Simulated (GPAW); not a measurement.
ZrC in GPAW: the effect of target pressure

ZrC:

```
Zr C
1.0
     0.00000    2.36500    2.36500
     2.36500    0.00000    2.36500
     2.36500    2.36500    0.00000
Zr C
1 1
Direct
  0.50000 0.50000 0.50000
  0.00000 0.00000 0.00000
```

Alike in all runs:

- Program: GPAW 26.7.0
- Task: relaxation of cell and atoms
- Functional: PBEsol
- Potentials or basis: PAW data sets generated in the run's folder for this functional
- Cutoff: 800 eV
- Basis: pw
- k mesh: 10 × 10 × 10
- Occupations: fermi-dirac, width 0.05 eV
- Spin: no spin polarisation

Each run relaxes the cell or the atoms first.

```csv
target pressure,target pressure,relaxed volume (Å³/atom)
0 GPa,-,12.67
2 GPa,2 GPa,12.57
5 GPa,5 GPa,?
10 GPa,10 GPa,12.19
20 GPa,20 GPa,11.78
30 GPa,30 GPa,11.44
```

**Question.** What does the run with target pressure 5 GPa give?

**Answer.** Relaxed volume 12.42 Å³/atom.

Worked out: In Murnaghan's law V^(-B') rises as a straight line in P. The other rows fit best with B' = 4.1, V0 = 12.67 Å³/atom and B0 = 236 GPa, which gives 12.42 Å³/atom at 5 GPa, against the run's 12.42.

Caveats: the real-space grid changes only in steps as the cell moves.

Runs at the PBE level aren't shown here.

Timing: 6 timed runs behind this (PBEsol cell relaxation; inputs of 2 atoms) took 74 to 79 s of wall time each (median 77 s), on one thread of Arm Neoverse V2. The hosts were shared, so the times are rough.
